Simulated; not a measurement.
## Structures of AlGaN2: which is lowest?

Plane-wave DFT with scalar-relativistic PAW potentials, cutoff 500 eV, Γ-centred meshes chosen by cell and gap, Gaussian smearing with energies taken to zero width. Every cell was relaxed (cell and atoms) in a run of its own, within the symmetry of its start. Functional: r2SCAN.

Relaxed structures (starts from databases or built by putting these elements on another compound's sites):
A. P3m1, 4 atoms in the computed cell, a = 3.143 Å, c = 5.093 Å; sites (symmetry × multiplicity) Al 3m. × 1, Ga 3m. × 1, N 3m. × 1 + 3m. × 1; start: database
B. P-4m2, 4 atoms in the computed cell, a = 3.139 Å, c = 4.422 Å; sites (symmetry × multiplicity) Al -4m2 × 1, Ga -4m2 × 1, N 2mm. × 2; start: database

Problem. Rank them by energy. Could pressure change the order?

Solution.
```csv
structure,group,E − E(lowest) (meV/atom),V (Å³/atom),gap on mesh (eV)
A,P3m1,0.0,10.90,3.39
B,P-4m2,8.3,10.89,3.37
```

A is lowest, 8 meV/atom under B. The two lowest differ in volume by under 3 %, too little for a first-order estimate of what pressure does to that pair (other pairs aren't weighed here); with rigid cells even 3 % in favour of the higher one would need about 4 GPa. Other structures may lie lower than all of these, and vibrations aren't counted.

Time and hardware: of two timed runs behind this (r2SCAN cell relaxation; inputs of 4 atoms), the shorter needed 38 s of wall time and the longer 44 s, on one thread of Arm Neoverse V2 or Intel Xeon Platinum 8488C (Sapphire Rapids). The hosts were shared with other jobs. The program was a development build.
